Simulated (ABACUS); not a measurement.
The system is GaHO2.

```
Ga O H
1.0
     2.96465    0.00000    0.00000
     0.00000    4.33356    0.00000
     0.00000    0.00000    4.90007
Ga O H
2 4 2
Direct
  0.00000 0.77525 0.00125
  0.50000 0.22475 0.50125
  0.50000 0.00880 0.85026
  0.00000 0.99120 0.35026
  0.50000 0.49504 0.14305
  0.00000 0.50496 0.64305
  0.00000 0.69493 0.51875
  0.50000 0.30507 0.01875
```

The cell comes from a database or a generator and needn't be the stable form of this composition.

```yaml
Program: ABACUS 3.10.1
Task: single point
Functional: PBE
Potentials_or_basis: PseudoDojo NC SR 0.4.1 PBE standard
Cutoff: 1361 eV
Density_cutoff: 5442 eV
Basis: DZP LCAO (the cutoffs set its grid)
k_mesh: 9 × 6 × 6
Occupations: fermi-dirac, width 0.05 eV
Spin: no spin polarisation
```

On this cell: pressure 9.9 GPa; largest force 0.754 eV/Å; band gap on the k mesh 3.43 eV, direct.

The same run follows on a disturbed copy (atoms moved at random, drawn with an rms of 0.05 Å):

```
Ga O H
1.0
     2.96465    0.00000    0.00000
     0.00000    4.33356    0.00000
     0.00000    0.00000    4.90007
Ga O H
2 4 2
Cartesian
  -0.0132 3.3845 -0.0007
  1.4611 0.9429 2.4527
  1.4669 -0.0317 4.1425
  0.0103 4.2792 1.7142
  1.5111 2.1304 0.6967
  0.0628 2.1822 3.0588
  0.0187 3.0185 2.5702
  1.4657 1.3216 0.0875
```

Problem. What changes?

Solution. The energy moves by +33.2 meV/atom; pressure 13.4 GPa; largest force 3.586 eV/Å; band gap on the k mesh 3.53 eV, indirect (least direct gap 3.54 eV).

Forces in eV/Å, atoms in the order of the input:
```
Ga   0.147 -1.132  0.309
Ga   0.710  0.602 -0.461
O    0.110  0.919 -0.189
O   -0.386  0.020 -0.093
O   -0.198  0.478  0.099
O   -0.536 -2.411  2.599
H    0.036  1.911 -1.843
H    0.117 -0.387 -0.421
```

Stress tensor (GPa, compression positive):
```
10.87 -0.01  0.45
-0.01 15.23 -2.94
 0.45 -2.94 14.11
```

Caveats: the atomic orbitals were generated for these runs and aren't a published set; the basis of atomic orbitals isn't converged, which shifts pressures, moduli and gaps; an odd mesh through Γ misses points on the zone boundary, where band edges often lie (some runs).

Of two timed runs behind this (PBE single point; inputs of 8 atoms), the shorter needed 16 s of wall time and the longer 24 s, on 4 MPI ranks of Intel Xeon Platinum 8488C (Sapphire Rapids). Launch command: `OMP_NUM_THREADS=1 mpirun -np 4 abacus > log`. The hosts were shared with other jobs, which can slow a run.
